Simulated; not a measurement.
# ScCuO2: relaxing cell and atoms

Aim: in ScCuO2, a database structure at a slightly changed volume, relax cell and atoms, then read levels, charges and fields where it ends.

All numbers below are computed with an electronic-structure code (DFT, r2SCAN, no spin polarisation, plane waves, PAW).

## Step 1: The structure

The structure is hexagonal, space group P6_3/mmc (No. 194). The conventional cell has a = 3.201 Å, b = 3.201 Å, c = 11.354 Å, α = 90.00°, β = 90.00°, γ = 120.00°. Around Cu (site symmetry -6m2) lie 2 O at 1.82 Å. Sc (site symmetry -3m) is surrounded by 6 O at 2.11 Å. Around O (site symmetry 3m) lie 1 Cu at 1.82 Å and 3 Sc at 2.11 Å.

As a file:

```cif
data_structure
_symmetry_space_group_name_H-M 'P 1'
_symmetry_Int_Tables_number 1
_cell_length_a 3.2015
_cell_length_b 3.2015
_cell_length_c 11.3541
_cell_angle_alpha 90.000
_cell_angle_beta 90.000
_cell_angle_gamma 120.000
_cell_volume 100.78
loop_
_atom_site_label
_atom_site_type_symbol
_atom_site_fract_x
_atom_site_fract_y
_atom_site_fract_z
_atom_site_occupancy
Cu1 Cu 0.33330 0.66670 0.25000 1
Cu2 Cu 0.66660 0.33330 0.75000 1
Sc1 Sc 0.00000 0.00000 0.00000 1
Sc2 Sc 0.00000 0.00000 0.50000 1
O1 O 0.33330 0.66670 0.08945 1
O2 O 0.66660 0.33330 0.58945 1
O3 O 0.33330 0.66670 0.41055 1
O4 O 0.66670 0.33340 0.91055 1
```

It starts from an earlier solution of the starting cell (checkpoint.read).

## Step 2: The walk to rest

input.yaml reads:

```yaml
crystal:
  lattice:
    - [3.20149616, 0.0, 0.0]
    - [-1.60074808, 2.77257292, 0.0]
    - [0.0, 0.0, 11.35414337]
  atoms:
    - { symbol: Cu, position: [0.3333, 0.6667, 0.25] }
    - { symbol: Cu, position: [0.6666, 0.3333, 0.75] }
    - { symbol: Sc, position: [0.0, 0.0, 0.0] }
    - { symbol: Sc, position: [0.0, 0.0, 0.5] }
    - { symbol: O, position: [0.3333, 0.6667, 0.08945] }
    - { symbol: O, position: [0.6666, 0.3333, 0.58945] }
    - { symbol: O, position: [0.3333, 0.6667, 0.41055] }
    - { symbol: O, position: [0.6667, 0.3334, 0.91055] }
  symmetry: { tolerance: 0.0003 }
kpoints:
  mp_grid: { grid: [9, 9, 3], shift: [0, 0, 0] }
magnetization:
  spin_polarized: false
scf:
  occupations: { method: fermi_dirac, width: 0.0153 }
  lower_state_search: "off"
hamiltonian:
  pseudopotentials: { kind: paw }
  xc: r2scan
basis:
  ecutwfc: 500
  fft_grid_basis: typed
relax:
  max_steps: 60
  cell: { p_target: 0.0 }
  f_tol: 0.03
output:
  forces: true
  stress: true
  eigenvalues: true
  bader: true
  populations: true
  elf: true
  write_potential: true
  volumetric_format: npy
  dos:
    e_range: [-12, 8]
    de: 0.05
    projected: { site_lists: { Cu: [Cu], O: [O], Sc: [Sc] } }
  write_density: true
checkpoint:
  read: saved_state
```

The run is started by

```bash
dft run input.yaml --threads 2 --pin off --max-ram 3584MiB --backend cpu --events-out ev --progress --plain --runs-dir out
```

The program printed, cut to the lines that bear on the results:

```text
Warning: the atoms were moved onto the symmetric positions of the space group found under crystal.symmetry.tolerance 3.0e-4 (fractional; no operation is sought that the atoms, as they stand in a round, miss by more than twice it, and no atom is moved by as much as it), and the run uses [...]
Warning: RAYON_NUM_THREADS=2 ignored (pool sized by the plan → 2); use --threads N
[...]
Pseudopotentials: kind: paw
Pseudopotential: Cu, paw, valence charge 19, recommended cutoff 500 eV (meta_gga), Cu.paw
Pseudopotential: Sc, paw, valence charge 11, recommended cutoff 500 eV (meta_gga), Sc.paw
Pseudopotential: O, paw, valence charge 6, recommended cutoff 500 eV (meta_gga), O.paw
Functional definition: r2SCAN
[...]
Crystal: 8 atoms, lattice volume = 100.784 Å³
Basis set: ecut = 500 eV, 2555 PW (Γ), exchange–correlation on 96×96×360 points (64 copies of the dense FFT grid, shifted against one another)
Bands: 51, of which v1, the nominal top of the filled ones, is band 42 counted from 1 (41 counted from 0)
Symmetry: 24 space group operations
Space group: P63/mmc (ITA 194), of the structure as read, at distance tolerance 1.4e-3 Å
k-points: 24 of 243
[...]
SCF iter   1: F=-19828.358694 eV  HF=-19828.353403 eV  |F-HF|=5.29e-3  |Δ(HF+E_count)|=         —  Δρ=9.17e-4  dr2=1.97e-4  dr2_τ=2.54e-3  ethr=2.14e-7  ⟨swp⟩=3.0  Hψ=7510  notcnv=0
[...]
relax step   1: F+E_penalty+E_count = -19828.35895144 eV  Δ(F+E_penalty+E_count) = +0.000e0 eV  max|allowed force component| = 1.111e-1 eV/Å  Δτ_max = 0.0000 Å  P = +1.232 GPa  Ω = 100.784 Å³  (6 SCF iters, dr2 threshold 1.00e-7 eV, accepted)
[...]
relax step   2: F+E_penalty+E_count = -19828.36286815 eV  Δ(F+E_penalty+E_count) = -3.917e-3 eV  max|allowed force component| = 5.114e-2 eV/Å  Δτ_max = 0.0006 Å  P = +0.125 GPa  Ω = 101.611 Å³  energy of the carried Pulay correction = -5.810e-4 eV  (7 SCF iters, dr2 threshold 8.00e-7 eV, accepted)
[...]
SCF iter   4: F=-19828.362980 eV  HF=-19828.362980 eV  |F-HF|=7.48e-8  |Δ(HF+E_count)|=   1.86e-6  Δρ=2.44e-5  dr2=3.02e-7  dr2_τ=4.65e-8  ethr=1.16e-8  ⟨swp⟩=2.0  Hψ=1732  notcnv=0
```

## Step 3: The log goes on

Output, continued:

```text
SCF iter   5: F=-19828.362980 eV  HF=-19828.362980 eV  |F-HF|=8.43e-8  |Δ(HF+E_count)|=   4.80e-8  Δρ=1.05e-5  dr2=1.45e-7  dr2_τ=1.87e-8  ethr=1.95e-10  ⟨swp⟩=9.1  Hψ=7776  notcnv=0
SCF 3 converged in 5 iterations: F = -19828.362980 eV  dr2 = 1.45e-7
relax step   3: F+E_penalty+E_count = -19828.36297986 eV  Δ(F+E_penalty+E_count) = -1.117e-4 eV  max|allowed force component| = 6.795e-3 eV/Å  Δτ_max = 0.0017 Å  P = -0.060 GPa  Ω = 101.712 Å³  energy of the carried Pulay correction = -6.513e-4 eV  (5 SCF iters, dr2 threshold 1.63e-7 eV, accepted)
Crystal: 8 atoms, lattice volume = 101.688 Å³
iter 1 solved again at ethr=6.21e-9 eV; its pass at ethr=3.10e-3 eV (dr2=5.22e-6 eV) is discarded
SCF iter   1: F=-19828.363018 eV  HF=-19828.363011 eV  |F-HF|=7.44e-6  |Δ(HF+E_count)|=         —  Δρ=9.21e-5  dr2=4.73e-6  dr2_τ=1.55e-5  ethr=6.21e-9  ⟨swp⟩=2.1  Hψ=5235  notcnv=0
preconditioner: auto → Resta (q_TF=auto, 2.643 Å⁻¹)  ε∞=5.4  [insulator: Δε(μ)=2.629 eV  Ē_g=14.001 eV  σ=0.015 eV  W_gap=1.00  n_scr=38 (ndim 8)  ℏωp=29.5 eV  f_vac=0.017  D(μ)=0.00/eV (n_scr^D=0)  ε∞_Penn≈5.4]
SCF iter   2: F=-19828.363020 eV  HF=-19828.363022 eV  |F-HF|=1.47e-6  |Δ(HF+E_count)|=   1.08e-5  Δρ=3.65e-5  dr2=6.39e-7  dr2_τ=5.22e-8  ethr=5.63e-9  ⟨swp⟩=2.0  Hψ=2232  notcnv=0
SCF iter   3: F=-19828.363021 eV  HF=-19828.363021 eV  |F-HF|=5.27e-7  |Δ(HF+E_count)|=   2.68e-7  Δρ=3.32e-5  dr2=6.72e-7  dr2_τ=9.67e-9  ethr=7.60e-10  ⟨swp⟩=2.0  Hψ=2232  notcnv=0
SCF iter   4: F=-19828.363021 eV  HF=-19828.363021 eV  |F-HF|=5.18e-8  |Δ(HF+E_count)|=   8.66e-8  Δρ=1.18e-5  dr2=8.26e-8  dr2_τ=3.88e-9  ethr=7.60e-10  ⟨swp⟩=2.0  Hψ=1387  notcnv=0
SCF iter   5: F=-19828.363021 eV  HF=-19828.363021 eV  |F-HF|=3.63e-9  |Δ(HF+E_count)|=   4.81e-9  Δρ=2.80e-6  dr2=4.00e-9  dr2_τ=4.57e-10  ethr=9.24e-11  ⟨swp⟩=7.0  Hψ=6550  notcnv=0
SCF 4 converged in 5 iterations: F = -19828.363021 eV  dr2 = 4.00e-9
relax step   4: F+E_penalty+E_count = -19828.36302121 eV  Δ(F+E_penalty+E_count) = -4.136e-5 eV  max|allowed force component| = 8.429e-4 eV/Å  Δτ_max = 0.0000 Å  P = -0.004 GPa  Ω = 101.688 Å³  energy of the carried Pulay correction = -6.349e-4 eV  (5 SCF iters, dr2 threshold 7.77e-8 eV, accepted)
Initial wavefunctions: pseudopotential atomic-orbital guess (no wavefunctions were taken with the density)
iter 1 solved again at ethr=5.07e-8 eV; its pass at ethr=3.10e-3 eV (dr2=4.26e-5 eV) is discarded
SCF iter   1: F=-19828.363637 eV  HF=-19828.363547 eV  |F-HF|=8.93e-5  |Δ(HF+E_count)|=         —  Δρ=1.06e-4  dr2=3.24e-7  dr2_τ=5.03e-7  ethr=5.07e-8  ⟨swp⟩=3.0  Hψ=7547  notcnv=0
preconditioner: auto → Resta (q_TF=auto, 2.643 Å⁻¹)  ε∞=5.4  [insulator: Δε(μ)=2.630 eV  Ē_g=14.001 eV  σ=0.015 eV  W_gap=1.00  n_scr=38 (ndim 8)  ℏωp=29.5 eV  f_vac=0.017  D(μ)=0.00/eV (n_scr^D=0)  ε∞_Penn≈5.4]
SCF iter   2: F=-19828.363643 eV  HF=-19828.363623 eV  |F-HF|=1.99e-5  |Δ(HF+E_count)|=   7.53e-5  Δρ=5.58e-5  dr2=2.44e-7  dr2_τ=1.32e-6  ethr=3.85e-10  ⟨swp⟩=2.0  Hψ=1998  notcnv=0
SCF iter   3: F=-19828.363643 eV  HF=-19828.363642 eV  |F-HF|=3.61e-7  |Δ(HF+E_count)|=   1.95e-5  Δρ=2.36e-5  dr2=2.62e-7  dr2_τ=5.15e-8  ethr=2.91e-10  ⟨swp⟩=2.0  Hψ=2232  notcnv=0
SCF iter   4: F=-19828.363643 eV  HF=-19828.363643 eV  |F-HF|=6.38e-9  |Δ(HF+E_count)|=   6.86e-7  Δρ=1.83e-6  dr2=1.31e-9  dr2_τ=7.22e-10  ethr=2.91e-10  ⟨swp⟩=2.0  Hψ=1744  notcnv=0
SCF iter   5: F=-19828.363643 eV  HF=-19828.363643 eV  |F-HF|=3.27e-9  |Δ(HF+E_count)|=   4.01e-9  Δρ=1.22e-6  dr2=6.04e-10  dr2_τ=1.83e-10  ethr=1.57e-12  ⟨swp⟩=2.0  Hψ=1876  notcnv=0
SCF iter   6: F=-19828.363643 eV  HF=-19828.363643 eV  |F-HF|=3.11e-9  |Δ(HF+E_count)|=  3.35e-10  Δρ=8.74e-7  dr2=2.33e-10  dr2_τ=2.05e-10  ethr=1.00e-12  ⟨swp⟩=2.0  Hψ=1752  notcnv=0
SCF iter   7: F=-19828.363643 eV  HF=-19828.363643 eV  |F-HF|=1.09e-11  |Δ(HF+E_count)|=   3.29e-9  Δρ=1.29e-7  dr2=1.03e-11  dr2_τ=7.71e-13  ethr=1.00e-12  ⟨swp⟩=4.0  Hψ=5411  notcnv=0
SCF 5 converged in 7 iterations: F = -19828.363643 eV  dr2 = 1.03e-11
relax step   5: F+E_penalty+E_count = -19828.36364291 eV  Δ(F+E_penalty+E_count) = -6.217e-4 eV  max|allowed force component| = 8.096e-4 eV/Å  Δτ_max = 0.0000 Å  P = -0.004 GPa  Ω = 101.688 Å³  stress off target by 3.97e-3 GPa  SCF on the basis re-selected at this cell (its energy is not comparable with the rows above)  (7 SCF iters)
basis re-selected at this cell: Δ(F+E_penalty+E_count) = -6.217e-4 eV, ΔP = +0.000 GPa vs the last step (what re-selecting the basis moved, of the pressure what is left beyond the Pulay correction that the steps carried, after the strain that the cell walked since its last selection, with what the two solves' SCF thresholds leave and, on support functions, any second-order correction that the steps lacked; it is no measure of the basis error at this ecutwfc). This SCF's stress stands 3.97e-3 GPa from its target on what of the cell is left free (relax.cell.stress_tol is 5.00e-2 GPa) and its largest allowed force component is 8.10e-4 eV/Å (relax.f_tol is 3.00e-2 eV/Å): within both
SCF converged after 7 iterations
Free energy (F): -19828.363643 eV
Harris-Foulkes:  -19828.363643 eV  (|F-HF|=1.09e-11)
Internal energy: -19828.363643 eV  (E = F + TS)
E sigma→0 (E₀):  -19828.363643 eV
Fermi energy:    10.723776 eV
--- Per-component energies (eV) ---
  E_band       = -1346.237254
  E_kinetic    = 1832.744150
  E_local      = -13215.528766  (includes V_loc(G=0)·N_el)
  E_nonlocal   = 1145.839567
  E_hartree    = 5583.968570
  E_xc         = -663.814245
  E_vxc        = -957.847291  (∫ρ·V_xc dr)
  E_paw        = -5929.839187  (= ΣΔE_a)
  E_vpaw       = -1382.863528  (= ΣTr[D̂ρ^β])
  E_aug_tail   = 0.004169  (compensation charges beyond the density's cutoff)
  E_vtau       = 63.477453  (kinetic-family band-sum trace: ∫τ·v_τ [+ j·A + Jᵃ·Aᵃ] dr)
  E_ewald      = -8580.530936
  E_core_change = -1.206963  (= ΣΔE_core)
  E_smearing   = -0.000000  (= −TS)
  E_closure    = 0.000000  (closes the sum)
  Σ components = -19828.363643   (vs F -19828.363643, Δ=0.00e0)
--- Forces (eV/Å), atoms counted from 1 ---
  atom   1  Cu    -0.00000000    -0.00000000     0.00000000
  atom   2  Cu     0.00000000     0.00000000    -0.00000000
  atom   3  Sc    -0.00000000    -0.00000000     0.00000000
  atom   4  Sc    -0.00000000    -0.00000000    -0.00000000
  atom   5  O      0.00000000    -0.00000000    -0.00080959
  atom   6  O      0.00000000     0.00000000    -0.00080959
  atom   7  O      0.00000000    -0.00000000     0.00080959
  atom   8  O      0.00000000     0.00000000     0.00080959
  max |Σ_I F_I| component: 1.62e-17 eV/Å
--- Stress (GPa, compression-positive) ---
       -0.003425       0.000000       0.000000
       -0.000000      -0.003425       0.000000
        0.000000       0.000000      -0.003967
  P = ⅓ Tr σ = -0.0036 GPa (-0.036 kbar)
--- Band table (eV; the first three rows and the last of 24) ---
  k-point 0: bands = ["-105.6269", "-105.6269", "-61.6373", "-61.6373", "-61.3888", "-61.3888", "-61.3888", "-61.3888", "-41.4235", "-41.4234", "-19.2518", "-19.2490", "-18.8600", "-18.8600", "-18.8600", "-18.8600", "-10.5077", "-10.3340", "-9.4369", "-9.2171", "2.5649", "3.8268", "4.2953", "4.6573", "4.6573", "4.9031", "4.9031", "6.0184", "6.2612", "6.2612", "6.5871", "6.6610", "7.0018", "7.0018", "8.0121", "8.0121", "8.0164", "8.0164", "8.3869", "8.3869", "9.0211", "9.0211", "12.2585", "13.0798", "13.0798", "13.0928", "13.0928", "13.5906", "13.7242", "13.9982", "15.8536"]
  k-point 1: bands = ["-105.6269", "-105.6269", "-61.6373", "-61.6373", "-61.3888", "-61.3888", "-61.3888", "-61.3888", "-41.4234", "-41.4234", "-19.2511", "-19.2497", "-18.8600", "-18.8600", "-18.8600", "-18.8600", "-10.4700", "-10.3843", "-9.3753", "-9.2665", "2.7483", "3.2586", "4.7081", "4.7081", "4.8285", "4.8285", "4.9638", "5.7013", "6.4311", "6.4311", "6.6097", "6.6449", "6.7887", "6.7887", "8.0131", "8.0131", "8.0153", "8.0153", "8.5830", "8.5830", "8.8899", "8.8899", "12.5730", "13.0835", "13.0835", "13.0900", "13.0900", "13.2755", "13.6853", "13.8884", "16.1306"]
  k-point 2: bands = ["-105.6268", "-105.6268", "-61.6372", "-61.6372", "-61.3893", "-61.3893", "-61.3889", "-61.3889", "-41.4162", "-41.4162", "-19.2306", "-19.2281", "-18.9412", "-18.9409", "-18.8725", "-18.8725", "-10.3871", "-10.2119", "-9.4879", "-9.2730", "2.6981", "3.9245", "3.9512", "4.4666", "4.7202", "4.9783", "5.3334", "5.9584", "6.1790", "6.2277", "6.2404", "6.8568", "6.8759", "7.1321", "7.9921", "7.9952", "8.0642", "8.0661", "8.4018", "8.4119", "8.9149", "8.9724", "12.4164", "12.8948", "13.0560", "13.2476", "13.2686", "13.6411", "13.6602", "13.9860", "15.7495"]
  k-point 23: bands = ["-105.6266", "-105.6266", "-61.6368", "-61.6368", "-61.3917", "-61.3917", "-61.3916", "-61.3916", "-41.3537", "-41.3537", "-19.2878", "-19.2878", "-19.2868", "-19.2868", "-19.0399", "-19.0399", "-9.6476", "-9.6476", "-9.4636", "-9.4636", "3.8148", "3.8148", "4.4833", "4.4833", "4.6433", "4.7417", "4.7417", "4.7725", "5.5478", "5.5478", "5.7137", "5.9588", "8.0688", "8.0931", "8.0931", "8.0940", "8.4747", "8.4747", "8.6328", "8.8228", "9.3990", "9.3990", "12.6702", "12.9416", "13.7639", "13.7639", "13.8291", "13.8291", "14.7355", "14.7355", "15.1282"]
--- Relaxed structure (4 steps of the walk, 4 accepted, 1 SCFs on fresh bases) ---
  F+E_penalty+E_count = -19828.36364291 eV   max|allowed force component| = 8.096e-4 eV/Å   (the final SCF, on the basis selected at the relaxed cell)
  cell:  # Å, volume = 101.6882 Å³
    - [3.2162142622144776, 4.2412900328203586e-33, -7.287172694492664e-34]
    - [-1.6081071311072388, 2.7853232550915634, 8.616610704440145e-35]
    - [-2.5844061759859277e-33, -1.1392434421604634e-33, 11.351416952717688]
  atoms:
    - { symbol: Cu, position: [0.33333333333333337, 0.6666666666666666, 0.24999999999999994] }
    - { symbol: Cu, position: [0.6666666666666667, 0.33333333333333337, 0.7499999999999998] }
    - { symbol: Sc, position: [2.6020852139652106e-17, 5.204170427930422e-18, 1.1936195197144861e-21] }
    - { symbol: Sc, position: [2.6020852139652106e-17, 5.204170427930422e-18, 0.4999999999999999] }
    - { symbol: O, position: [0.33333333333333337, 0.6666666666666666, 0.08954821215807862] }
    - { symbol: O, position: [0.6666666666666667, 0.33333333333333337, 0.5895482121580785] }
    - { symbol: O, position: [0.33333333333333337, 0.6666666666666666, 0.41045178784192127] }
    - { symbol: O, position: [0.6666666666666667, 0.33333333333333337, 0.9104517878419209] }
--- Löwdin populations: 8 sites ---
  site symbol       q [e]
     0     Cu     18.3855
     1     Cu     18.3855
     2     Sc      9.7908
     3     Sc      9.7908
     4      O      6.8425
     5      O      6.8425
     6      O      6.8425
     7      O      6.8425
  spilling = 0.003299 (of n_electrons = 84.000000)
--- Bader charges: 8 sites ---
  site symbol  charge [e]  shift [e]
     0     Cu      0.5827     0.0055
     1     Cu      0.5827     0.0055
     2     Sc      2.0948     0.0008
     3     Sc      2.0948     0.0008
     4      O     -1.3387     0.0032
     5      O     -1.3387     0.0032
     6      O     -1.3387     0.0032
     7      O     -1.3387     0.0032
  estimated error of the sums over rays = 3.5e-4 e
```

It took 2.4 min on 2 threads of Arm Neoverse N1, shared host; peak memory 0.75 GiB.

The steps of the relaxation:

```tsv
step	energy from step 1 (eV/cell)	largest force component (eV/Å)	pressure (GPa)	volume (Å³)
1	0.0000	0.1111	1.23	100.78
2	-0.0039	0.0511	0.13	101.61
3	-0.0040	0.0068	-0.06	101.71
4	-0.0041	0.0008	0.00	101.69
5	-0.0047	0.0008	0.00	101.69
```

Step 1 is the start. Step 5 repeats the geometry before on a plane-wave basis chosen anew for that cell, so the energy can jump there without any move; the table keeps such jumps.

| input's cell | before | after | change |
| --- | --- | --- | --- |
| a (Å) | 3.201 | 3.216 | +0.5 % |
| b (Å) | 3.201 | 3.216 | +0.5 % |
| c (Å) | 11.354 | 11.351 | -0.0 % |
| volume (Å³/atom) | 12.60 | 12.71 | +0.9 % |

## Step 4: Total and projected density of states

States per cell by energy window, from dos.tsv and pdos.tsv (tetrahedra; eV from the Fermi level):

```tsv
from	to	total	Cu d	O p	Sc d
-9.0	-8.0	0.01	0.00	0.01	0.00
-8.0	-7.0	3.53	0.39	2.42	0.38
-7.0	-6.0	5.40	0.46	4.05	0.56
-6.0	-5.0	8.29	0.89	6.22	0.90
-5.0	-4.0	6.69	0.84	5.38	0.23
-4.0	-3.0	2.54	1.89	0.27	0.04
-3.0	-2.0	12.84	11.35	0.98	0.24
-2.0	-1.0	4.65	3.38	0.83	0.10
-1.0	0.0	0.00	0.00	0.00	0.00
0.0	1.0	0.00	0.00	0.00	0.00
1.0	2.0	2.56	0.17	0.19	1.31
2.0	3.0	7.11	0.28	0.69	4.77
```

On the mesh the valence top lies at -1.32 eV and the conduction bottom at 1.31 eV on this scale.

## Step 5: How the electrons are shared

By element, from the tables in the log (a charge is positive for electrons lost): Löwdin charges also hold the electrons that the projection spills.

```tsv
element	atoms	Bader charge (e)	Bader volume (Å³)	Löwdin charge (e)
Cu	2	+0.58	16.3	+0.61
Sc	2	+2.09	8.4	+1.21
O	4	-1.34	13.1	-0.84
```

The Löwdin projection spills 0.3 % of the electrons and depends on the orbitals chosen; where it disagrees with Bader's partition, neither is an observable.

## Step 6: Real-space fields

Maps in the plane spanned by a and b at height 0.750 along c (axes of the input's cell), one cell: a runs left to right (10 points from zero), b bottom to top (10 points), 120° apart. Inside the augmentation spheres the fields are the smooth ones.

Valence density. Values in e/Å³, 10 rows by 10 columns:
```
 0.07  0.07  0.09  0.12  0.14  0.14  0.12  0.09  0.07  0.07
 0.11  0.09  0.08  0.07  0.07  0.07  0.08  0.09  0.11  0.12
 0.20  0.12  0.07  0.06  0.06  0.07  0.12  0.20  0.28  0.28
 0.35  0.14  0.07  0.06  0.07  0.14  0.35  0.97  1.51  0.97
 0.46  0.14  0.07  0.07  0.14  0.46  2.49  8.82  8.82  2.49
 0.35  0.12  0.08  0.12  0.35  2.49 19.80 50.20 19.70  2.49
 0.20  0.09  0.09  0.20  0.97  8.82 50.20 50.20  8.81  0.96
 0.11  0.07  0.11  0.28  1.51  8.82 19.70  8.81  1.51  0.28
 0.07  0.07  0.12  0.28  0.97  2.49  2.49  0.96  0.28  0.12
 0.06  0.07  0.11  0.20  0.35  0.46  0.35  0.20  0.11  0.07
```

ELF. Ten even steps from '0' (0.09) to '9' (0.86):
```
0000110000
1000000011
1000000111
1100011111
1100111331
1000116961
1001139931
1011136311
0011111111
0011111110
```

Atoms within 0.2 Å of the plane, in fractions of a and b: Cu at (0.67, 0.33).

Along short contacts, where the density is least:

```tsv
contact	length (Å)	minimum at (fraction)	density (e/Å³)	ELF
Cu1–O5	1.821	deep in a PAW sphere	–	–
Sc3–O5	2.117	0.50	0.481	0.15
```

```
fraction  Cu1–O5  Sc3–O5
     0.2    20.1     5.6
     0.3    5.52    2.77
     0.4    1.54   0.918
     0.5   0.858   0.481
     0.6    1.27   0.751
     0.7    2.58    1.76
     0.8    4.82    4.23
```

(Smooth valence density in e/Å³ at fractions of each contact.)

## Step 7: Outcome

| quantity | value |
| --- | --- |
| moves | 3 |
| energy gained | 0.5 meV/atom |
| largest move | 0.00 Å |
| space group (0.01 Å), before / after | P6_3/mmc / P6_3/mmc |
| cell | a = 3.216 Å, b = 3.216 Å, c = 11.351 Å, α = 90.00°, β = 90.00°, γ = 120.00° |
| volume | 12.71 Å³/atom (+0.9 %) |
| pressure at the end | 0.00 GPa |
| gap (mesh) | 2.63 eV, indirect |
| least direct gap | 2.72 eV |
| Bader charges | Cu +0.58, Sc +2.09, O -1.34 e |

In words: The volume grew by 0.9 %, and the atoms end where they began within the cell. The run held to 24 symmetry operations, so a lower structure without them is not ruled out. It is gapped: 2.63 eV, with the least direct gap at 2.72 eV; within 0.7 eV of the edges the states project mainly on Cu d (73 %) and O p (18 %) below and Sc d (51 %) and Cu s (14 %) above. Gaps from semilocal functionals tend to lie below the measured ones. Sc loses most charge (+2.09 e on average) and O gains most (-1.34 e).
